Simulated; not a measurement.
**TaRu: a vibration from a frozen displacement**

These are results of an electronic-structure code, DFT PBEsol, scalar-relativistic, plane waves, PAW, not measurements. Cutoff 420 eV, Γ-centred 20×20×20 k-points, Gaussian smearing of 0.15 eV. Spin–orbit coupling is left out, which matters for the heavy elements here. No spin polarisation. Energies are free energies at this smearing, counted from the undisturbed cell; pressure is positive in compression.

The starting cell (relaxed at this level; with this scan's settings it stands at 0.1 GPa; it needn't be the usual structure):

```
Ta Ru
1.0
     3.13981    0.00000    0.00000
     0.00000    3.13981    0.00000
     0.00000    0.00000    3.13981
Ta Ru
1 1
Cartesian
  1.5699 1.5699 1.5699
  0.0000 0.0000 0.0000
```

Every Ru atom is moved by x along the Cartesian unit vector (0.000, 0.000, 1.000); the cell and all other atoms stay fixed. The cell's volume is 30.95 Å³; the moved atoms weigh 101.070 u together and the others 180.948 u. Some rows repeat others by symmetry and weren't run.

```csv
x (Å),ΔE (meV/cell),total force on the moved atoms along the move (eV/Å),pressure (GPa)
-0.5000,713.57,2.8875,19.1855
-0.4375,546.52,2.4790,14.8389
-0.3750,400.88,2.1938,10.9190
-0.3125,273.45,1.8676,7.5815
-0.2500,169.21,1.4560,4.8599
-0.1250,39.25,0.6457,1.2477
0.0000,0.00,0.0000,0.0706
0.1250,39.25,-0.6457,1.2477
0.2500,169.21,-1.4560,4.8599
0.3125,273.45,-1.8676,7.5815
0.3750,400.88,-2.1938,10.9190
0.4375,546.52,-2.4790,14.8389
0.5000,713.57,-2.8875,19.1855
```

Problem. What frequency belongs to this motion?

Solution. The force constant is k = −dF/dx = 5.166 eV/Å², from the parabola through x = -0.1250, 0 and 0.1250. In every cell the moved atoms swing against the rest, so the mass is μ = m₁m₂/(m₁ + m₂) = 64.848 u, and ν̃ = 521.5 cm⁻¹ × √(|k|/μ) = 147 cm⁻¹. Steps this long are already anharmonic: the energies of the same points give k = 5.024 eV/Å², so the harmonic k is uncertain by that gap or more. To first order in x, and within 1 %, the force on every atom lies along the move and, within each of the two groups, in proportion to the atom's mass, so this is itself a mode at the zone centre of this cell.

Problem. How far does the harmonic law reach?

Solution. At x = -0.500 Å, kx²/2 = 645.70 meV against the computed 713.57 meV (+10.5 %): the well stiffens in this direction at large amplitude.

Problem. The pressure changes with x². What does that say about the frequency under compression?

Solution. With E = k(V)x²/2, k ∝ V^(−2γ) and x scaling with the cell as V^(1/3), P − P0 = −∂E/∂V = (2γ − 2/3) ΔE/V. At x = 0.2500 Å, V(P − P0) = 30.95 × 4.78938 / 160.2 eV = 925.29 meV and ΔE = 169.21 meV, so γ = 1/3 + V(P − P0)/(2ΔE) = 3.07. This is the Grüneisen parameter of the motion under uniform scaling of the cell: shrinking the cell evenly by 1 % in volume raises the frequency by about 3.07 %.

In a metal these slopes depend on the k mesh and the smearing.

Time and hardware: 7 of the runs behind this (PBEsol single point; inputs of 2 atoms) needed 6.8 to 30 s of wall time each (median 28 s), on one thread of Intel Xeon Platinum 8488C (Sapphire Rapids). Launch command: `dft run input.yaml --threads 1 --pin off --max-ram 2560MiB --backend cpu --events-out ev --progress --plain --runs-dir out`. The hosts were shared, so the times are rough. The program was a development build.
